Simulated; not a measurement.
Computed with an electronic-structure code, DFT PBE, scalar-relativistic, plane waves, PAW.

Settings: cutoff 420 eV, Γ-centred mesh 9×9×9 on the computed 4-atom cell, Gaussian smearing of 0.02 eV; no spin polarisation.

```
CELL_PARAMETERS angstrom
1.45852 0.84208 4.90383
-1.45852 0.84208 4.90383
0.00000 -1.68415 4.90383
ATOMIC_POSITIONS crystal
Li 0.00000 0.00000 0.00000
Ga 0.50000 0.50000 0.50000
O 0.23877 0.23877 0.23877
O 0.76123 0.76123 0.76123
```

Question: Is this geometry at equilibrium? Which atom feels the largest force?

Answer: It isn't. Atom 4 (O) feels (0.00, 0.00, -0.87) eV/Å, 0.870 eV/Å in size, and symmetry-related atoms feel the same size.

Question: Give all forces and the stress.

Answer:
| atom | Fx | Fy | Fz |
| --- | --- | --- | --- |
| Li1 | 0.000 | 0.000 | 0.000 |
| Ga2 | 0.000 | 0.000 | 0.000 |
| O3 | 0.000 | 0.000 | 0.870 |
| O4 | 0.000 | 0.000 | -0.870 |
Stress (GPa, compression positive):
```
7.06 0.00 0.00
0.00 7.06 0.00
0.00 0.00 4.69
```

Timing: the PBE single point behind this (4 atoms in its input) took 2.5 s (wall time) on one thread (processor not recorded). The program was a development build.
